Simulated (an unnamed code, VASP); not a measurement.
## Ti32O63 (V_O hop (2.7 A)) in two plane-wave programs

One calculation is typed for both programs; each brings its own data sets. How far apart do they land? Of the first pair: The structure shown is the start of the unnamed-code relaxation below; VASP solves that cell, so the two are compared at the walk's first step.

Main program and level: unnamed code; plane waves, with VASP 6.6.1 beside it; PBEsol.

## Step 1: The starting structure

The cell holds 95 atoms: 32 Ti and 63 O. Its edges and angles: a = 9.076 Å, b = 10.990 Å, c = 9.758 Å, α = 90.0°, β = 90.0°, γ = 90.0°. It derives from TiO2 (TiO2 (Pbcn)). Nearest the centre at fractional (0.500, 0.559, 0.625): O93 at 1.31 Å, Ti22 at 1.61 Å, O43 at 2.32 Å, O65 at 2.33 Å, Ti28 at 2.45 Å, Ti32 at 2.45 Å, O61 at 2.49 Å, O87 at 2.50 Å.

## Step 2: unnamed code: relaxation, PBEsol

The unnamed code runs on its default PAW (the set named soft_2) files.

The two programs are compared at the cell with which this relaxation starts, whose forces are those of its first step.

input.yaml

```yaml
crystal:
  lattice:
    - [9.07556403, 0.0, 0.0]
    - [0.0, 10.98982655, 0.0]
    - [0.0, 0.0, 9.75788854]
  atoms:
    - { symbol: Ti, position: [0.25220351, 0.33694627, 0.37528669] }
    - { symbol: Ti, position: [0.00201376, 0.4139618, 0.12729594] }
[... 2 atom lines left out ...]
    - { symbol: O, position: [0.36327856, 0.30731826, 0.03734553] }
    - { symbol: O, position: [0.11758143, 0.44120884, 0.46120183] }
[... 2 atom lines left out ...]
    - { symbol: O, position: [0.36524644, 0.19131435, 0.28982776] }
[... 3 atom lines left out ...]
    - { symbol: Ti, position: [0.24659164, 0.33778783, 0.87134386] }
[... 1 atom line left out ...]
    - { symbol: Ti, position: [0.24795728, 0.16344534, 0.62534413] }
[... 1 atom line left out ...]
    - { symbol: O, position: [0.36421686, 0.30910843, 0.54060295] }
[... 3 atom lines left out ...]
    - { symbol: O, position: [0.36539554, 0.19089396, 0.78959286] }
    - { symbol: O, position: [0.11399402, 0.06042891, 0.70883889] }
[... 2 atom lines left out ...]
    - { symbol: Ti, position: [0.25000282, 0.83293588, 0.37436524] }
[... 2 atom lines left out ...]
    - { symbol: Ti, position: [-0.00252581, 0.58483877, 0.37521718] }
    - { symbol: O, position: [0.36513083, 0.80837455, 0.046157] }
    - { symbol: O, position: [0.11392755, 0.93860579, 0.45844373] }
    - { symbol: O, position: [0.38492154, 0.93990187, 0.29372394] }
    - { symbol: O, position: [0.13452724, 0.80621579, 0.21039989] }
[... 1 atom line left out ...]
    - { symbol: O, position: [0.11416706, 0.55745094, 0.21007049] }
    - { symbol: O, position: [0.38484037, 0.5567264, 0.03679087] }
[... 5 atom lines left out ...]
    - { symbol: O, position: [0.36421686, 0.80910843, 0.54060295] }
[... 1 atom line left out ...]
    - { symbol: O, position: [0.38410353, 0.94006759, 0.7914848] }
    - { symbol: O, position: [0.12444335, 0.81607034, 0.71860999] }
    - { symbol: O, position: [0.36421686, 0.69089157, 0.79060294] }
[... 7 atom lines left out ...]
    - { symbol: O, position: [0.61421686, 0.44089157, 0.45939706] }
[... 1 atom line left out ...]
    - { symbol: O, position: [0.63497279, 0.30919133, 0.21004005] }
    - { symbol: O, position: [0.8632119, 0.19224166, 0.29350496] }
    - { symbol: O, position: [0.61467617, 0.05806684, 0.21175582] }
[... 1 atom line left out ...]
    - { symbol: O, position: [0.63312864, 0.19170046, 0.46162952] }
    - { symbol: Ti, position: [0.75788543, 0.33462883, 0.88121542] }
    - { symbol: Ti, position: [0.5, 0.41243739, 0.625] }
    - { symbol: Ti, position: [0.74957391, 0.16223365, 0.62765979] }
    - { symbol: Ti, position: [0.5003077, 0.08690483, 0.87539205] }
[... 1 atom line left out ...]
    - { symbol: O, position: [0.61285809, 0.43945107, 0.95423584] }
[... 5 atom lines left out ...]
    - { symbol: O, position: [0.63556515, 0.1900546, 0.96213025] }
    - { symbol: Ti, position: [0.7481673, 0.8353256, 0.3749015] }
    - { symbol: Ti, position: [0.50176462, 0.9155294, 0.12805593] }
    - { symbol: Ti, position: [0.76233197, 0.67361348, 0.11690729] }
    - { symbol: Ti, position: [0.5, 0.58756261, 0.375] }
[... 5 atom lines left out ...]
    - { symbol: O, position: [0.62119465, 0.55765938, 0.1965812] }
[... 3 atom lines left out ...]
    - { symbol: Ti, position: [0.49755461, 0.9125448, 0.62409611] }
[... 1 atom line left out ...]
    - { symbol: Ti, position: [0.5, 0.58756261, 0.875] }
    - { symbol: O, position: [0.86410061, 0.80584702, 0.54101374] }
[... 2 atom lines left out ...]
    - { symbol: O, position: [0.63578314, 0.80910843, 0.70939706] }
    - { symbol: O, position: [0.85874824, 0.68718034, 0.78975293] }
    - { symbol: O, position: [0.385725, 0.559138, 0.540675] }
    - { symbol: O, position: [0.88295509, 0.55759858, 0.54030999] }
    - { symbol: O, position: [0.63225118, 0.69048768, 0.95683945] }
basis:
  ecutwfc: 420
  xc_grid: 2
hamiltonian:
  xc: pbesol
kpoints:
  mp_grid: { grid: [1, 1, 1], shift: [0.25, 0.25, 0.25] }
scf:
  occupations: { method: fixed }
  max_iter: 150
output:
  forces: true
relax:
  f_tol: 0.02
  max_steps: 70
  random_displacement: { amplitude: 0.01, seed: 1663 }
```

Launch:

```
> dft run input.yaml --threads 32 --pin off --max-ram 84787MiB --backend cuda --events-out ev --progress --plain --runs-dir out --max-vram 78GiB
```

Numbers of over 12 decimals in the logs are rounded to 6 here.

Output:

```text
The last accepted step is kept in <dir> (removed where the run ends without a failure and the disk answers)
Engine: dft, aarch64-unknown-linux-gnu
Pseudopotentials: kind: paw
Pseudopotential: Ti, paw, valence charge 12, recommended cutoff 420 eV (normal), Ti.paw
Pseudopotential: O, paw, valence charge 6, recommended cutoff 420 eV (normal), O.paw
Functional definition: PBEsol
  exchange = pbesol_x
  correlation = pbesol_c
[...]
Crystal: 95 atoms, lattice volume = 973.241 Å³
Basis set: ecut = 420 eV, 19047 PW (Γ), exchange–correlation on 128×150×144 points (8 copies of the dense FFT grid, shifted against one another)
Bands: 476, of which v1, the nominal top of the filled ones, is band 381 counted from 1 (380 counted from 0)
Symmetry: 1 space group operations
k-points: 1
Non-local potential: Ti, projectors of the file, l = 0: 3, l = 1: 2, l = 2: 3, l = 3: 1
Non-local potential: O, projectors of the file, l = 0: 2, l = 1: 2, l = 2: 1
PAW form: soft (Blöchl's): semilocal exchange-correlation on the pseudo side does not see the compensation charge
PAW frozen core: Ti, regenerated for the run's functional, and the local potential with it (the file was generated under x = pbe(κ = 0.804, μ = 0.219515), c = pbe(β = 0.066725))
PAW frozen core: O, regenerated for the run's functional, and the local potential with it (the file was generated under x = pbe(κ = 0.804, μ = 0.219515), c = pbe(β = 0.066725))
PAW one-centre angular grid: Ti, 590 points (default); XC on 64 Gauss nodes
PAW one-centre angular grid: O, 110 points (default); XC on 64 Gauss nodes
Initial density: superposition of atomic densities (neutral atoms: chi_scale 0, normalization atom), corrected by the library's trained network
Initial wavefunctions: pseudopotential atomic-orbital guess
[...]
Functional: x = pbesol(κ = 0.804, μ = 0.123457), c = pbesol(β = 0.046)
SCF iter   1: F=—  HF=-114630.286571 eV  |F-HF|=—  |Δ(HF+E_count)|=         —  Δρ=2.09e-2  dr2=4.66e0  ethr=1.77e-3  ⟨swp⟩=4.0  Hψ=1460  notcnv=0  defer=90
preconditioner: auto → Resta (q_TF=auto, 2.619 Å⁻¹)  ε∞=9.0  [insulator: Δε(μ)=0.797 eV  Ē_g=9.463 eV  n_scr=282 (ndim 8)  ℏωp=26.8 eV  f_vac=0.015  ε∞_Penn≈9.0]
SCF iter   2: F=—  HF=-114629.515318 eV  |F-HF|=—  |Δ(HF+E_count)|=   7.71e-1  Δρ=9.78e-3  dr2=1.04e0  ethr=6.12e-4  ⟨swp⟩=2.0  Hψ=778  notcnv=0  defer=81
[...]
SCF iter   9: F=-114629.306175 eV  HF=-114629.306177 eV  |F-HF|=2.17e-6  |Δ(HF+E_count)|=   1.11e-6  Δρ=2.75e-5  dr2=9.18e-6  ethr=1.31e-9  ⟨swp⟩=3.0  Hψ=1515  notcnv=0
SCF 1 converged in 9 iterations: F = -114629.306175 eV  dr2 = 9.18e-6
  greatest PAW one-centre occupation: 0.999 electrons in one spin orbital (limit 2), on the Ti atom at site 72 (counted from 0), in its partial waves of l = 0
relax step   1: F+E_penalty+E_count = -114629.30617511 eV  Δ(F+E_penalty+E_count) = +0.000e0 eV  max|allowed force component| = 1.986e0 eV/Å  Δτ_max = 0.0000 Å  (9 SCF iters, dr2 threshold 1.00e-5 eV, accepted)
[... from here on, the SCF cycles and remarks between the steps are left out ...]
relax step   2: F+E_penalty+E_count = -114630.27270188 eV  Δ(F+E_penalty+E_count) = -9.665e-1 eV  max|allowed force component| = 9.635e-1 eV/Å  Δτ_max = 0.1164 Å  (7 SCF iters, dr2 threshold 1.00e-4 eV, accepted)
relax step   3: F+E_penalty+E_count = -114630.68860808 eV  Δ(F+E_penalty+E_count) = -4.159e-1 eV  max|allowed force component| = 4.704e-1 eV/Å  Δτ_max = 0.1579 Å  (9 SCF iters, dr2 threshold 5.80e-5 eV, accepted)
relax step   4: F+E_penalty+E_count = -114630.75358260 eV  Δ(F+E_penalty+E_count) = -6.497e-2 eV  max|allowed force component| = 2.475e-1 eV/Å  Δτ_max = 0.1169 Å  (8 SCF iters, dr2 threshold 5.21e-5 eV, accepted)
relax step   6: F+E_penalty+E_count = -114630.79265109 eV  Δ(F+E_penalty+E_count) = -1.339e-2 eV  max|allowed force component| = 1.135e-1 eV/Å  Δτ_max = 0.0116 Å  (7 SCF iters, dr2 threshold 4.12e-6 eV, accepted)
relax step   9: F+E_penalty+E_count = -114630.80719481 eV  Δ(F+E_penalty+E_count) = -1.511e-3 eV  max|allowed force component| = 6.684e-2 eV/Å  Δτ_max = 0.0171 Å  (12 SCF iters, accepted)
relax step  12: F+E_penalty+E_count = -114630.81371693 eV  Δ(F+E_penalty+E_count) = -2.824e-3 eV  max|allowed force component| = 6.081e-2 eV/Å  Δτ_max = 0.0276 Å  (14 SCF iters, accepted)
relax step  15: F+E_penalty+E_count = -114630.73574052 eV  Δ(F+E_penalty+E_count) = +8.174e-2 eV  max|allowed force component| = 8.173e-1 eV/Å  Δτ_max = 0.0978 Å  (13 SCF iters, dr2 threshold 3.93e-6 eV, rejected (line search))
relax step  18: F+E_penalty+E_count = -114630.82595057 eV  Δ(F+E_penalty+E_count) = -2.737e-3 eV  max|allowed force component| = 3.231e-2 eV/Å  Δτ_max = 0.0090 Å  (10 SCF iters, dr2 threshold 1.47e-6 eV, accepted)
relax step  21: F+E_penalty+E_count = -114630.81892381 eV  Δ(F+E_penalty+E_count) = +8.476e-3 eV  max|allowed force component| = 1.192e-1 eV/Å  Δτ_max = 0.0222 Å  (11 SCF iters, dr2 threshold 9.19e-7 eV, rejected (line search))
[...]
SCF converged after 12 iterations
[...]
- { symbol: Ti, position: [0.010819, 0.921638, 0.630637] }
    - { symbol: Ti, position: [0.252989, 0.663333, 0.626453] }
    - { symbol: Ti, position: [0.00223564, 0.584676, 0.874856] }
    - { symbol: O, position: [0.365212, 0.808486, 0.542794] }
    - { symbol: O, position: [0.115387, 0.940974, 0.959552] }
    - { symbol: O, position: [0.385210, 0.939917, 0.789505] }
    - { symbol: O, position: [0.135053, 0.806165, 0.710014] }
    - { symbol: O, position: [0.366457, 0.688172, 0.793259] }
    - { symbol: O, position: [0.116067, 0.558108, 0.709782] }
    - { symbol: O, position: [0.134680, 0.691486, 0.961473] }
    - { symbol: Ti, position: [0.750676, 0.336428, 0.378267] }
    - { symbol: Ti, position: [0.498302, 0.409149, 0.132705] }
    - { symbol: Ti, position: [0.749002, 0.163710, 0.127370] }
    - { symbol: Ti, position: [0.498416, 0.086483, 0.373977] }
    - { symbol: O, position: [0.862457, 0.309102, 0.040894] }
    - { symbol: O, position: [0.617298, 0.441793, 0.467772] }
    - { symbol: O, position: [0.884919, 0.439476, 0.291280] }
    - { symbol: O, position: [0.636336, 0.307199, 0.210527] }
    - { symbol: O, position: [0.864421, 0.191446, 0.291572] }
    - { symbol: O, position: [0.614563, 0.057904, 0.209145] }
    - { symbol: O, position: [0.884929, 0.058537, 0.041214] }
    - { symbol: O, position: [0.633784, 0.191218, 0.460556] }
    - { symbol: Ti, position: [0.746201, 0.338063, 0.875229] }
    - { symbol: Ti, position: [0.488066, 0.401026, 0.617483] }
    - { symbol: Ti, position: [0.752443, 0.164143, 0.623487] }
    - { symbol: Ti, position: [0.502372, 0.087066, 0.873232] }
    - { symbol: O, position: [0.864385, 0.309219, 0.541653] }
    - { symbol: O, position: [0.610433, 0.444276, 0.958571] }
    - { symbol: O, position: [0.881378, 0.441482, 0.789238] }
    - { symbol: O, position: [0.635119, 0.313531, 0.709985] }
    - { symbol: O, position: [0.863002, 0.190476, 0.791635] }
    - { symbol: O, position: [0.614539, 0.058435, 0.707791] }
    - { symbol: O, position: [0.885757, 0.060216, 0.540924] }
    - { symbol: O, position: [0.634287, 0.191181, 0.960108] }
    - { symbol: Ti, position: [0.743292, 0.839673, 0.363372] }
    - { symbol: Ti, position: [0.497144, 0.914721, 0.120457] }
    - { symbol: Ti, position: [0.749250, 0.660272, 0.124347] }
    - { symbol: Ti, position: [0.501853, 0.586504, 0.377794] }
    - { symbol: O, position: [0.863045, 0.806868, 0.038708] }
[...]
- { symbol: Ti, position: [0.749820, 0.832540, 0.873113] }
    - { symbol: Ti, position: [0.502869, 0.913322, 0.626933] }
    - { symbol: Ti, position: [0.777414, 0.691648, 0.608603] }
    - { symbol: Ti, position: [0.480913, 0.584856, 0.902091] }
    - { symbol: O, position: [0.873939, 0.815497, 0.530712] }
    - { symbol: O, position: [0.613924, 0.939466, 0.956394] }
    - { symbol: O, position: [0.884504, 0.939449, 0.791488] }
    - { symbol: O, position: [0.633255, 0.800372, 0.705921] }
    - { symbol: O, position: [0.859602, 0.683869, 0.788813] }
    - { symbol: O, position: [0.399316, 0.558498, 0.552012] }
    - { symbol: O, position: [0.888419, 0.560153, 0.541242] }
    - { symbol: O, position: [0.633683, 0.687271, 0.958115] }
```

Elapsed: 17 s, on 1 × NVIDIA GB200 (shared by up to 2 runs) with 32 threads of Arm Neoverse V2, shared host; peak memory 1.4 GiB.

## Step 3: VASP: single point, PBEsol, start cell, pair 1

The same cell, functional and mesh now go to VASP, with its own data sets.

Lines of VASP's logs that name or quote its potential files are left out.

INCAR

```
SYSTEM = Ti32O63
PREC = Accurate
ENCUT = 520
EDIFF = 1E-06
NELM = 120
ISMEAR = 0
SIGMA = 0.01
LREAL = Auto
ALGO = Normal
GGA = PS
NBANDS = 448
LASPH = .TRUE.
LORBIT = 11
LWAVE = .FALSE.
LCHARG = .FALSE.
ISIF = 2
ISYM = 0
GGA_COMPAT = .FALSE.
NCORE = 2
```

POSCAR

```
Ti32O63
1.0
    9.0755640306      0.0000000000      0.0000000000
    0.0000000000     10.9898265487      0.0000000000
    0.0000000000      0.0000000000      9.7578885424
Ti O
32 63
Direct
    0.2512243859      0.3365906626      0.3755325739
    0.0024894321      0.4138254576      0.1263844114
[... 2 atom lines left out ...]
    0.2464595030      0.3383918739      0.8705873164
    0.0003928131      0.4142964386      0.6241817555
[... 2 atom lines left out ...]
    0.2491090352      0.8326012207      0.3748310902
[... 3 atom lines left out ...]
    0.2559724103      0.8388341671      0.8860310263
[... 1 atom line left out ...]
    0.2490223189      0.6628534097      0.6249375542
[... 1 atom line left out ...]
    0.7469834356      0.3375431799      0.3775229635
[... 3 atom lines left out ...]
    0.7570299738      0.3352004678      0.8812674958
    0.5007542214      0.4130074283      0.6253821176
[... 2 atom lines left out ...]
    0.7479074554      0.8362081020      0.3749639058
[... 2 atom lines left out ...]
    0.4996428855      0.5871443895      0.3758473961
    0.7464353705      0.8351361106      0.8718455804
    0.4972680469      0.9124690873      0.6250819502
    0.7497671745      0.6619637687      0.6258477921
    0.5001087519      0.5882275731      0.8743077934
[... 1 atom line left out ...]
    0.1180174584      0.4417579275      0.4604923473
    0.3892901850      0.4445809020      0.2897946608
[... 5 atom lines left out ...]
    0.3648146814      0.3090607468      0.5414621183
[... 1 atom line left out ...]
    0.3862373719      0.4405797470      0.7914680483
    0.1333365062      0.3083543662      0.7073768029
    0.3660808286      0.1902062777      0.7898031389
[... 7 atom lines left out ...]
    0.3656259808      0.6881222344      0.2927061513
[... 1 atom line left out ...]
    0.3852678454      0.5559617318      0.0371788424
    0.1389956586      0.6848278239      0.4614688906
    0.3637525986      0.8099237928      0.5404599547
[... 1 atom line left out ...]
    0.3843840436      0.9396830745      0.7905933714
    0.1253754583      0.8155857565      0.7186381531
    0.3640153922      0.6900613915      0.7909783932
    0.1110704521      0.5592088258      0.7085106547
    0.1371022226      0.6900609365      0.9608145204
[... 1 atom line left out ...]
    0.6141007855      0.4407110502      0.4583984517
[... 5 atom lines left out ...]
    0.6320788417      0.1915135776      0.4618588315
    0.8612919234      0.3102835140      0.5413400632
    0.6121139117      0.4388254882      0.9539624233
    0.8851416808      0.4395776383      0.7919477627
    0.6362283358      0.3099374667      0.7093134924
[... 5 atom lines left out ...]
    0.6135122821      0.9394389397      0.4610307835
[... 3 atom lines left out ...]
    0.6202188625      0.5573193510      0.1962984094
[... 1 atom line left out ...]
    0.6368252133      0.6911352937      0.4595857988
    0.8634870487      0.8052683963      0.5404661036
[... 2 atom lines left out ...]
    0.6367494054      0.8090753717      0.7089060272
    0.8583697910      0.6863257547      0.7897555876
    0.3866408730      0.5593837148      0.5411730188
    0.8821462747      0.5580792356      0.5407473120
    0.6326230503      0.6904020702      0.9577993189
```

KPOINTS

```
Points of the shifted mesh
1
Reciprocal
 0.2500000000  0.2500000000  0.2500000000 1
```

PAW data sets: Ti_sv and O (PBE family, release 64).

Launch:

```
> mpirun -np 8 vasp_std
```

Output:

```text
[banner, memory and clock lines left out]
running    8 mpi-ranks, on    1 nodes
[...]
|                                                                             |
|               ----> ADVICE to this user running VASP <----                  |
|                                                                             |
|     You enforced a specific xc type in the INCAR file but a different       |
|     [... a line on the potential file left out ...]
|     I HOPE YOU KNOW WHAT YOU ARE DOING!                                     |
|                                                                             |

 LDA part: xc-table for (Slater+PW92), standard interpolation
 POSCAR, INCAR and KPOINTS ok, starting setup
[...]
entering main loop
       N       E                     dE             d eps       ncg     rms          rms(c)
DAV:   1     0.133373412563E+05    0.13337E+05   -0.36385E+05   896   0.205E+03
DAV:   2     0.214593146204E+04   -0.11191E+05   -0.10749E+05   896   0.659E+02
DAV:   3    -0.798353964126E+03   -0.29443E+04   -0.28383E+04  1072   0.286E+02
DAV:   4    -0.111831586147E+04   -0.31996E+03   -0.31796E+03  1224   0.101E+02
[...]
DAV:  18    -0.886288837901E+03    0.42707E-05   -0.69340E-05  1320   0.259E-02    0.166E-02
DAV:  19    -0.886288837138E+03    0.76272E-06   -0.21923E-05  1264   0.129E-02    0.707E-03
DAV:  20    -0.886288837629E+03   -0.49107E-06   -0.44640E-06   864   0.622E-03
   1 F= -.88628884E+03 E0= -.88628884E+03  d E =-.813013E-91
```

From OUTCAR (step 3):

```text
  FREE ENERGIE OF THE ION-ELECTRON SYSTEM (eV)
  ---------------------------------------------------
  free  energy   TOTEN  =      -886.2888376291 eV

  energy  without entropy=     -886.2888376291  energy(sigma->0) =     -886.28883763
```

The run ends at a pressure of 0.64 GPa, with forces up to 3.0 eV/Å.

## Step 4: Side by side

Known differences besides the potentials themselves: fixed occupations in the unnamed code, narrow Gaussian smearing in VASP; the cutoff is 420 eV in the unnamed code and 520 eV in VASP (PREC = Accurate, projectors in real space); the unnamed code makes its cores anew for this functional, VASP keeps those of its PBE data sets. Total energies have different zeros and are not compared.

Forces on 8 of the 95 atoms, those with the largest forces and the largest differences (eV/Å; atoms numbered as in POSCAR):

```tsv
atom	unnamed code x, y, z	VASP x, y, z
Ti13	-1.002, -0.385, -1.849	-1.017, -0.424, -1.871
Ti14	1.549, -1.697, 1.018	1.578, -1.689, 1.036
Ti18	0.670, 1.280, 1.296	0.667, 1.296, 1.331
Ti21	-0.824, 0.106, -0.752	-0.839, 0.056, -0.770
Ti27	-1.693, -1.986, 1.336	-1.727, -1.980, 1.351
Ti28	0.679, -0.724, -1.415	0.701, -0.753, -1.441
Ti31	0.577, 0.540, -0.792	0.528, 0.539, -0.777
Ti32	-0.837, -0.272, 0.576	-0.819, -0.316, 0.546
```

The forces differ by 18 meV/Å r.m.s., which is 4.6 % of the r.m.s. force of 0.404 eV/Å (both taken over all components).

## Step 5: unnamed code: relaxation, PBEsol

This run makes the geometry at which the two programs are then compared.

The structure compared here is the end of the unnamed-code relaxation.

This is the run of step 2 again, met here at its other cell.

(Continued in part 2 of 2.)

[Lines on the potential files, build, host, timing and source positions are cut from VASP's logs without a mark.]

[Logs are printed without paths, hosts, clocks, repeated set-up lines and the standing remarks that a program may print on its own settings, such as how far it seeks lower states.]

[Hosts, paths, dates, database ids (printed as entryN), source tags and the programs' standing remarks are cut or masked in the printed files.]

[VASP runs that did not converge can be left out without a line of their own.]
